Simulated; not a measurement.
Crystal: PbO (Litharge).

```
Pb O
1.0
     3.99000    0.00000    0.00000
     0.00000    3.99000    0.00000
     0.00000    0.00000    5.01000
Pb O
2 2
Direct
  0.50000 0.00000 0.76000
  0.00000 0.50000 0.24000
  0.50000 0.50000 0.00000
  0.00000 0.00000 0.00000
```

Program: an electronic-structure code. Alike in all runs: potentials or basis built-in PAW; cell as given. Hardware: 2 threads of Intel(R) Xeon(R) Processor @ 2.50GHz (Skylake/Cascade Lake), on a shared host.

Question: Order these runs on this cell by their wall time, lowest first.
A. task single point; level PBE; spin off; k mesh 7 × 7 × 6; cutoff (eV) 420; smearing gaussian 0.014 eV
B. task band structure; level r2SCAN; spin SOC, no magnetisation; k mesh 5 × 5 × 5; cutoff (eV) 500; smearing fermi-dirac 0.05 eV; points for each segment of the path 14
C. task band structure; level PBE; spin off; k mesh 7 × 7 × 6; cutoff (eV) 420; smearing fermi-dirac 0.05 eV; points for each segment of the path 14

Answer: A (4.7 s), C (13 s), B (160 s).
